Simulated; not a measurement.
## Relaxation of YTe

Theory: DFT PBE, scalar-relativistic, plane waves, PAW. (420 eV cutoff, 10×10×8 k-mesh, Gaussian smearing of 0.10 eV, no spin polarisation)

What was changed: biaxial strain in the a-b plane, c and atoms relaxed: +1.5 %.

Input:

```yaml
crystal:
  lattice:
    - [3.1302590291, 3.1302590291, 0.0]
    - [-3.1302590291, 3.1302590291, 0.0]
    - [0.0, 0.0, 6.112486104]
  atoms:
    - { symbol: "Y", position: [0.0, 0.0, 0.0] }
    - { symbol: "Y", position: [0.5, 0.5, 0.5] }
    - { symbol: Te, position: [0.5, 0.5, 0.0] }
    - { symbol: Te, position: [0.0, 0.0, 0.5] }
basis:
  ecutwfc: 420
kpoints:
  mp_grid: { grid: [10, 10, 8] }
hamiltonian:
  xc: pbe
scf:
  occupations: { method: gaussian, width: 0.1 }
output:
  forces: true
  stress: true
  eigenvalues: true
relax:
  adjacent_minimum: "off"
  f_tol: 0.008
  max_steps: 40
  cell: { stress_tol: 0.05, fix: [a, b, gamma] }
```

F is the free energy. Steps run on the plane waves of an earlier cell, but the last one, and at times one on the way, on a freshly chosen basis, so a repeated geometry can differ a little in energy. The held parts of the cell keep their stress, so P needn't end at zero.

Steps:

```
step F − F(1) (eV) largest force component (eV/Å) V (Å³/atom) P (GPa)
   1         0.0000                           0.000       29.947    -1.11
   2        -0.0015                           0.000       30.235    -1.70
   3        -0.0022                           0.000       30.138    -1.51
   4        -0.0022                           0.000       30.138    -1.51
```

Relaxed structure:

```
CELL_PARAMETERS angstrom
3.13026 3.13026 0.00000
-3.13026 3.13026 0.00000
0.00000 0.00000 6.15159
ATOMIC_POSITIONS crystal
Y 0.00000 0.00000 0.00000
Y 0.50000 0.50000 0.50000
Te 0.50000 0.50000 0.00000
Te 0.00000 0.00000 0.50000
```

The structure is tetragonal, space group I4/mmm (No. 139). Conventional cell: a = 4.427 Å, b = 4.427 Å, c = 6.152 Å, α = 90.00°, β = 90.00°, γ = 90.00°. Around Y (site symmetry 4/mmm) lie 6 Te at 3.08 to 3.13 Å. Around Te (site symmetry 4/mmm) lie 6 Y at 3.08 to 3.13 Å.

The run converged. The run took of the order of 2.8 core-minutes.